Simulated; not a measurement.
# Cu2O (Cuprite) (Pn-3m): a series of runs

One crystal, Cu2O (Cuprite), is run at these levels: RPBE+D3(BJ); tasks: single point, equation of state.

Program: an electronic-structure code. These are calculated values, not measurements. Logs are shortened: lines on timing, memory, paths and dates and some standing lists are left out, and cuts for length are marked.

### 1 The structure

Symmetry: Pn-3m, No. 224, cubic system. Conventional cell: a = 4.260 Å, b = 4.260 Å, c = 4.260 Å, α = 90.00°, β = 90.00°, γ = 90.00°. Cu (site symmetry -3m) has 2 O at 1.84 Å as nearest neighbours. Around O (site symmetry -43m) lie 4 Cu at 1.84 Å.

### 2 Single point, RPBE+D3(BJ), 12.11 Å³/atom (volume scaled by 0.94)

The input, input.yaml:

```yaml
crystal:
  lattice:
    - [4.1730368231, 0.0, 0.0]
    - [0.0, 4.1730368231, 0.0]
    - [0.0, 0.0, 4.1730368231]
  atoms:
    - { symbol: Cu, position: [0.75, 0.25, 0.75] }
    - { symbol: Cu, position: [0.75, 0.75, 0.25] }
    - { symbol: Cu, position: [0.25, 0.75, 0.75] }
    - { symbol: Cu, position: [0.25, 0.25, 0.25] }
    - { symbol: O, position: [0.5, 0.5, 0.5] }
    - { symbol: O, position: [0.0, 0.0, 0.0] }
hamiltonian:
  xc: rpbe
  pseudopotentials: { kind: paw }
  dispersion: d3bj
kpoints:
  mp_grid: { grid: [6, 6, 6] }
scf:
  occupations: { method: fermi_dirac, width: 0.05 }
output:
  forces: true
  stress: true
  eigenvalues: true
  write_density: true
  write_potential: true
  elf: true
  volumetric_format: npy
```

Potentials or basis: built-in PAW.

Run with:

```bash
$ dft run input.yaml --threads 2 --pin off --max-ram 5120MiB --backend cpu --events-out ev --progress --plain --runs-dir out
```

Standard output:

```text
Warning: RAYON_NUM_THREADS=2 ignored (pool sized by the plan → 2); use --threads N
Engine: dft, aarch64-unknown-linux-gnu
Pseudopotentials: kind: paw
Pseudopotential: Cu, paw, valence charge 19, recommended cutoff 420 eV (normal), Cu.paw
Pseudopotential: O, paw, valence charge 6, recommended cutoff 420 eV (normal), O.paw
Functional definition: RPBE
  parameter kappa = 0.804
  parameter beta = 0.06672455060314922
  exchange = rpbe_x(kappa = kappa, mu = beta*pi^2/3)
  correlation = pbe_c(beta = beta)
Crystal: 6 atoms, lattice volume = 72.670 Å³
Basis set: ecut = 420 eV, 1365 PW (Γ), exchange–correlation on 60×60×60 points (8 copies of the dense FFT grid, shifted against one another)
Bands: 53, of which v1, the nominal top of the filled ones, is band 44 counted from 1 (43 counted from 0)
Symmetry: 48 space group operations
Space group: Pn-3m (ITA 224), of the structure as read, at distance tolerance 4.2e-5 Å
k-points: 20 of 216
Non-local potential: Cu, projectors of the file, l = 0: 3, l = 1: 2, l = 2: 3, l = 3: 1
Non-local potential: O, projectors of the file, l = 0: 2, l = 1: 2, l = 2: 1
PAW form: soft (Blöchl's): semilocal exchange-correlation on the pseudo side does not see the compensation charge
PAW frozen core: Cu, regenerated for the run's functional, and the local potential with it (the file was generated under x = pbe(κ = 0.804, μ = 0.2195149727645171), c = pbe(β = 0.06672455060314922))
PAW frozen core: O, regenerated for the run's functional, and the local potential with it (the file was generated under x = pbe(κ = 0.804, μ = 0.2195149727645171), c = pbe(β = 0.06672455060314922))
PAW one-centre angular grid: Cu, 590 points (default); XC on 64 Gauss nodes
PAW one-centre angular grid: O, 110 points (default); XC on 64 Gauss nodes
Initial density: superposition of atomic densities (neutral atoms: chi_scale 0, normalization atom), corrected by the library's trained network
Initial wavefunctions: pseudopotential atomic-orbital guess
Functional: x = rpbe, c = pbe(β = 0.06672455060314922)
SCF iter   1: F=—  HF=-27665.557675 eV  |F-HF|=—  |Δ(HF+E_count)|=         —  Δρ=8.61e-3  dr2=2.89e-2  ethr=1.77e-3  ⟨swp⟩=6.1  Hψ=3832  notcnv=0  defer=2
preconditioner: auto → Resta (q_TF=auto, 2.817 Å⁻¹)  ε∞=10.6  [insulator: Δε(μ)=0.686 eV  Ē_g=10.546 eV  σ=0.050 eV  W_gap=1.00  n_scr=26 (ndim 8)  ℏωp=32.6 eV  f_vac=0.015  D(μ)=0.00/eV (n_scr^D=0)  ε∞_Penn≈10.6]
SCF iter   2: F=—  HF=-27665.557187 eV  |F-HF|=—  |Δ(HF+E_count)|=   4.88e-4  Δρ=5.61e-3  dr2=1.19e-2  ethr=3.28e-5  ⟨swp⟩=2.0  Hψ=2107  notcnv=0  defer=54
SCF iter   3: F=—  HF=-27665.553011 eV  |F-HF|=—  |Δ(HF+E_count)|=   4.18e-3  Δρ=1.44e-3  dr2=7.36e-4  ethr=1.36e-5  ⟨swp⟩=2.7  Hψ=1885  notcnv=0  defer=54
SCF iter   4: F=—  HF=-27665.553279 eV  |F-HF|=—  |Δ(HF+E_count)|=   2.68e-4  Δρ=3.71e-4  dr2=5.78e-5  ethr=8.37e-7  ⟨swp⟩=2.2  Hψ=1266  notcnv=0  defer=54
SCF iter   5: F=—  HF=-27665.553133 eV  |F-HF|=—  |Δ(HF+E_count)|=   1.46e-4  Δρ=2.33e-4  dr2=2.10e-5  ethr=6.57e-8  ⟨swp⟩=2.4  Hψ=1541  notcnv=0  defer=54
SCF iter   6: F=—  HF=-27665.553143 eV  |F-HF|=—  |Δ(HF+E_count)|=   9.86e-6  Δρ=5.55e-5  dr2=1.19e-6  ethr=2.39e-8  ⟨swp⟩=2.0  Hψ=1523  notcnv=0  defer=54
SCF iter   7: F=—  HF=-27665.553144 eV  |F-HF|=—  |Δ(HF+E_count)|=   9.18e-7  Δρ=2.09e-5  dr2=2.53e-7  ethr=1.35e-9  ⟨swp⟩=2.9  Hψ=1558  notcnv=0  defer=54
SCF iter   8: F=-27665.553144 eV  HF=-27665.553144 eV  |F-HF|=5.65e-9  |Δ(HF+E_count)|=   1.27e-7  Δρ=2.52e-6  dr2=4.89e-9  ethr=1.14e-10  ⟨swp⟩=10.5  Hψ=6587  notcnv=0
SCF 1 converged in 8 iterations: F = -27665.553144 eV  dr2 = 4.89e-9
SCF converged after 8 iterations
Free energy (F): -27665.553144 eV
Harris-Foulkes:  -27665.553144 eV  (|F-HF|=5.65e-9)
Internal energy: -27665.553122 eV  (E = F + TS)
E sigma→0 (E₀):  -27665.553133 eV
Entropy (-TS):   -0.000023 eV (-0.004 meV/atom)
Fermi energy:    12.674874 eV
--- Per-component energies (eV) ---
  E_band       = -1742.740461
  E_kinetic    = 1549.785495
  E_local      = -19310.097361  (includes V_loc(G=0)·N_el)
  E_nonlocal   = 1671.748833
  E_hartree    = 8442.891125
  E_xc         = -502.054132
  E_vxc        = -644.302693  (∫ρ·V_xc dr)
  E_paw        = -7003.438414  (= ΣΔE_a)
  E_vpaw       = -1895.660313  (= ΣTr[D̂ρ^β])
  E_aug_tail   = 0.006331  (compensation charges beyond the density's cutoff)
  E_ewald      = -12505.546007
  E_disp       = -8.638145  (pairwise vdW)
  E_core_change = -0.210847  (= ΣΔE_core)
  E_smearing   = -0.000023  (= −TS)
  E_closure    = -0.000000  (closes the sum)
  Σ components = -27665.553144   (vs F -27665.553144, Δ=0.00e0)
--- Forces (eV/Å), atoms counted from 1 ---
  atom   1  Cu     0.00000000    -0.00000000     0.00000000
  atom   2  Cu     0.00000000    -0.00000000     0.00000000
  atom   3  Cu     0.00000000    -0.00000000    -0.00000000
  atom   4  Cu     0.00000000    -0.00000000     0.00000000
  atom   5  O     -0.00000000    -0.00000000    -0.00000000
  atom   6  O      0.00000000     0.00000000     0.00000000
  max |Σ_I F_I| component: 2.66e-28 eV/Å
--- Stress (GPa, compression-positive) ---
       -7.173513       0.000000       0.000000
       -0.000000      -7.173513       0.000000
        0.000000       0.000000      -7.173513
  P = ⅓ Tr σ = -7.1735 GPa (-71.735 kbar)
--- Band table (eV; the first three rows and the last of 20) ---
  k-point 0: bands = ["-100.1369", "-100.1347", "-100.1347", "-100.1347", "-57.6334", "-57.6142", "-57.6142", "-57.6142", "-57.3777", "-57.3777", "-57.3676", "-57.3676", "-57.3676", "-57.3632", "-57.3632", "-57.3632", "-8.5564", "-7.6893", "4.4472", "4.4472", "4.4472", "6.9936", "7.0789", "7.0789", "7.0789", "8.9460", "8.9460", "9.0961", "9.0961", "9.0961", "10.0692", "10.0692", "10.1979", "10.1979", "10.1979", "10.3502", "10.3502", "10.3502", "10.5727", "10.5727", "10.5727", "12.2889", "12.2889", "12.2889", "12.9696", "13.2942", "13.2942", "20.6204", "20.6204", "20.6204", "21.7967", "21.7967", "21.7967"]
  k-point 1: bands = ["-100.1367", "-100.1349", "-100.1348", "-100.1348", "-57.6321", "-57.6155", "-57.6142", "-57.6142", "-57.3771", "-57.3768", "-57.3683", "-57.3674", "-57.3674", "-57.3642", "-57.3634", "-57.3634", "-8.4983", "-7.7469", "4.5261", "4.5577", "4.5577", "6.4447", "6.7909", "6.7909", "7.4737", "8.9992", "9.0971", "9.1253", "9.3097", "9.3097", "10.0550", "10.0908", "10.1323", "10.2376", "10.2376", "10.2412", "10.4142", "10.4142", "10.4200", "10.5461", "10.5461", "11.2871", "12.2141", "12.2141", "13.2126", "13.7720", "14.3731", "20.0894", "20.4070", "20.4737", "20.4737", "21.1997", "21.1997"]
  k-point 2: bands = ["-100.1364", "-100.1353", "-100.1348", "-100.1348", "-57.6286", "-57.6190", "-57.6142", "-57.6142", "-57.3752", "-57.3742", "-57.3702", "-57.3669", "-57.3669", "-57.3669", "-57.3640", "-57.3640", "-8.3392", "-7.9049", "4.7704", "4.8566", "4.8566", "5.7753", "6.2285", "6.2285", "7.9419", "8.9919", "9.1629", "9.4324", "9.6619", "9.6619", "9.8355", "9.9290", "10.0228", "10.1501", "10.1813", "10.1813", "10.3197", "10.3544", "10.4639", "10.4639", "10.7421", "10.7421", "12.0136", "12.0136", "13.8714", "14.9267", "15.1173", "18.3523", "20.1873", "20.1873", "20.2159", "20.4086", "20.4086"]
  k-point 19: bands = ["-100.1355", "-100.1352", "-100.1352", "-100.1352", "-57.6341", "-57.6141", "-57.6141", "-57.6141", "-57.3768", "-57.3768", "-57.3768", "-57.3637", "-57.3637", "-57.3635", "-57.3635", "-57.3635", "-8.3519", "-7.7791", "4.5638", "4.5638", "4.5638", "6.1158", "6.1158", "6.1158", "8.7281", "8.7281", "8.7281", "9.5011", "9.5011", "9.7627", "9.7627", "9.7627", "10.1471", "10.1471", "10.1471", "10.3640", "10.3640", "10.3640", "10.5133", "10.5133", "11.2460", "11.6667", "11.6667", "11.6667", "14.6298", "14.6298", "14.6298", "17.4018", "17.4018", "17.4018", "19.5218", "20.6510", "26.6296"]
```

It took 3.3 s on 2 threads of Arm Neoverse V1, shared host; peak memory 0.37 GiB.

What came out:

```yaml
Free_energy: -27665.5531 eV
Pressure: -7.2 GPa
Band_gap_on_the_k_mesh: 0.68 eV, direct
```

Caveat: the pressure holds a Pulay correction of +0.4 GPa for the finite cutoff; the PAW data sets come from PBE, with cores solved anew for the run's functional, which leaves a small shift of forces and pressure.

### 3 Single point, RPBE+D3(BJ), 12.37 Å³/atom (volume scaled by 0.96)

Edit input.yaml of step 2 so:

```diff
@@ -2,5 +2,5 @@
   lattice:
-    - [4.1730368231, 0.0, 0.0]
-    - [0.0, 4.1730368231, 0.0]
-    - [0.0, 0.0, 4.1730368231]
+    - [4.2024253747, 0.0, 0.0]
+    - [0.0, 4.2024253747, 0.0]
+    - [0.0, 0.0, 4.2024253747]
   atoms:
@@ -24,5 +24 @@
   eigenvalues: true
-  write_density: true
-  write_potential: true
-  elf: true
-  volumetric_format: npy
```

Potentials or basis: built-in PAW.

Run with:

```bash
$ dft run input.yaml --threads 2 --pin off --max-ram 5120MiB --backend cpu --events-out ev --progress --plain --runs-dir out
```

Run time: 2.5 s. Hardware: 2 threads of Arm Neoverse V1, shared host; peak memory 0.37 GiB.

Results (log left out):

| Item | Value |
| --- | --- |
| Free energy | -27665.4706 eV |
| Pressure | -9.8 GPa |
| Band gap on the k mesh | 0.63 eV, direct |

Caveat: the pressure holds a Pulay correction of +0.4 GPa for the finite cutoff; the PAW data sets come from PBE, with cores solved anew for the run's functional, which leaves a small shift of forces and pressure.

### 4 Single point, RPBE+D3(BJ), 12.63 Å³/atom (volume scaled by 0.98)

Edit input.yaml of step 3 so:

```diff
@@ -2,5 +2,5 @@
   lattice:
-    - [4.2024253747, 0.0, 0.0]
-    - [0.0, 4.2024253747, 0.0]
-    - [0.0, 0.0, 4.2024253747]
+    - [4.2314085345, 0.0, 0.0]
+    - [0.0, 4.2314085345, 0.0]
+    - [0.0, 0.0, 4.2314085345]
   atoms:
```

Run with:

```bash
$ dft run input.yaml --threads 2 --pin off --max-ram 5120MiB --backend cpu --events-out ev --progress --plain --runs-dir out
```

Wall time 2.7 s (2 threads of Arm Neoverse V1, shared host); peak memory 0.37 GiB.

Results (log left out):

```yaml
Free_energy: -27665.3642 eV
Pressure: -12.1 GPa
Band_gap_on_the_k_mesh: 0.58 eV, direct
```

Caveat: the pressure holds a Pulay correction of +0.4 GPa for the finite cutoff; the PAW data sets come from PBE, with cores solved anew for the run's functional, which leaves a small shift of forces and pressure.

### 5 Single point, RPBE+D3(BJ), 12.88 Å³/atom

Edit input.yaml of step 4 so:

```diff
@@ -2,5 +2,5 @@
   lattice:
-    - [4.2314085345, 0.0, 0.0]
-    - [0.0, 4.2314085345, 0.0]
-    - [0.0, 0.0, 4.2314085345]
+    - [4.26, 0.0, 0.0]
+    - [0.0, 4.26, 0.0]
+    - [0.0, 0.0, 4.26]
   atoms:
```

Run with:

```bash
$ dft run input.yaml --threads 2 --pin off --max-ram 5120MiB --backend cpu --events-out ev --progress --plain --runs-dir out
```

It took 2.8 s on 2 threads of Arm Neoverse V1, shared host; peak memory 0.37 GiB.

Results (log left out):

- Free energy: -27665.2370 eV
- Pressure: -14.2 GPa
- Band gap on the k mesh: 0.54 eV, direct

Caveat: the pressure holds a Pulay correction of +0.4 GPa for the finite cutoff; the PAW data sets come from PBE, with cores solved anew for the run's functional, which leaves a small shift of forces and pressure.

### 6 Single point, RPBE+D3(BJ), 13.14 Å³/atom (volume scaled by 1.02)

Edit input.yaml of step 5 so:

```diff
@@ -2,5 +2,5 @@
   lattice:
-    - [4.26, 0.0, 0.0]
-    - [0.0, 4.26, 0.0]
-    - [0.0, 0.0, 4.26]
+    - [4.2882127427, 0.0, 0.0]
+    - [0.0, 4.2882127427, 0.0]
+    - [0.0, 0.0, 4.2882127427]
   atoms:
```

Potentials or basis: built-in PAW.

Run with:

```bash
$ dft run input.yaml --threads 2 --pin off --max-ram 5120MiB --backend cpu --events-out ev --progress --plain --runs-dir out
```

Run time: 2.8 s. Hardware: 2 threads of Arm Neoverse V1, shared host; peak memory 0.38 GiB.

The run converged. Its results:

* Free energy: -27665.0913 eV
* Pressure: -15.9 GPa
* Band gap on the k mesh: 0.50 eV, direct

Caveat: the pressure holds a Pulay correction of +0.4 GPa for the finite cutoff; the PAW data sets come from PBE, with cores solved anew for the run's functional, which leaves a small shift of forces and pressure.

### 7 Single point, RPBE+D3(BJ), 13.40 Å³/atom (volume scaled by 1.04)

Edit input.yaml of step 6 so:

```diff
@@ -2,5 +2,5 @@
   lattice:
-    - [4.2882127427, 0.0, 0.0]
-    - [0.0, 4.2882127427, 0.0]
-    - [0.0, 0.0, 4.2882127427]
+    - [4.3160590603, 0.0, 0.0]
+    - [0.0, 4.3160590603, 0.0]
+    - [0.0, 0.0, 4.3160590603]
   atoms:
@@ -24 +24,5 @@
   eigenvalues: true
+  write_density: true
+  write_potential: true
+  elf: true
+  volumetric_format: npy
```

Run with:

```bash
$ dft run input.yaml --threads 2 --pin off --max-ram 5120MiB --backend cpu --events-out ev --progress --plain --runs-dir out
```

Run time: 4 s. Hardware: 2 threads of Arm Neoverse V1, shared host; peak memory 0.38 GiB.

Results (log left out):

| Item | Value |
| --- | --- |
| Free energy | -27664.9298 eV |
| Pressure | -17.5 GPa |
| Band gap on the k mesh | 0.46 eV, direct |

Caveat: the pressure holds a Pulay correction of +0.4 GPa for the finite cutoff; the PAW data sets come from PBE, with cores solved anew for the run's functional, which leaves a small shift of forces and pressure.

### 8 Single point, RPBE+D3(BJ), 13.66 Å³/atom (volume scaled by 1.06)

Edit input.yaml of step 7 so:

```diff
@@ -2,5 +2,5 @@
   lattice:
-    - [4.3160590603, 0.0, 0.0]
-    - [0.0, 4.3160590603, 0.0]
-    - [0.0, 0.0, 4.3160590603]
+    - [4.3435506235, 0.0, 0.0]
+    - [0.0, 4.3435506235, 0.0]
+    - [0.0, 0.0, 4.3435506235]
   atoms:
```

Run with:

```bash
$ dft run input.yaml --threads 2 --pin off --max-ram 5120MiB --backend cpu --events-out ev --progress --plain --runs-dir out
```

It took 4 s on 2 threads of Arm Neoverse V1, shared host; peak memory 0.39 GiB.

Results (log left out):

| Quantity | Value |
| --- | --- |
| Free energy | -27664.7546 eV |
| Pressure | -18.8 GPa |
| Band gap on the k mesh | 0.42 eV, direct |

Caveat: the pressure holds a Pulay correction of +0.4 GPa for the finite cutoff; the PAW data sets come from PBE, with cores solved anew for the run's functional, which leaves a small shift of forces and pressure.

### 9 Equation of state, RPBE+D3(BJ)

Potentials or basis: built-in PAW.

This step only gathers the single runs of the series.

What came out:

```
Equilibrium volume : 11.55 Å³/atom (rough: see the caveat)
Bulk modulus       : 170 GPa (rough)
```

Energy against volume, from the lowest point:
```csv
volume (Å³/atom),energy (meV/atom)
12.112,0.00
12.369,13.76
12.627,31.50
12.885,52.69
13.142,76.97
13.400,103.90
13.658,133.09
```

Caveat: the potentials were made for another functional, which shifts forces and pressure; the minimum lies near or beyond the end of the volumes run; the run has no spin polarisation.
